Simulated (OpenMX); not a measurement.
The system is InRh.

```
In Rh
1.0
     3.19600    0.00000    0.00000
     0.00000    3.19600    0.00000
     0.00000    0.00000    3.19600
In Rh
1 1
Cartesian
  1.5980 1.5980 1.5980
  0.0000 0.0000 0.0000
```

Base run:

* Program: OpenMX 3.8.5
* Functional: PBE
* Potentials or basis: OpenMX 2013 PBE set, In7.0-s3p2d2, Rh7.0-s3p2d2, grid cutoff 500 Ry
* k mesh: 7 × 7 × 7
* Occupations: fermi-dirac, width 0.05 eV
* Spin: no spin polarisation

Its results: band gap on the k mesh none (metal or under the smearing width); pressure 11.1 GPa.

The run is repeated on the same cell with these changes: dispersion from none to D3(BJ). What comes out?

Band gap on the k mesh none (metal or under the smearing width); pressure 5.4 GPa.

Dispersion adds attraction, which lowers the pressure at fixed volume and, as a term added to the energy, leaves the levels alone.

Caveats: the basis of atomic orbitals isn't converged, which shifts pressures, moduli and gaps; pairwise dispersion overbinds metals, which lowers pressure and volume (some runs).

Wall time of the runs with 2 atoms in the input: PBE+D3(BJ) single point, 3 min; PBE single point, 3.1 min. They ran on one thread of Intel Xeon 6975P-C (Granite Rapids). Each time covers all that its run computed. The hosts were shared, so the times are rough.
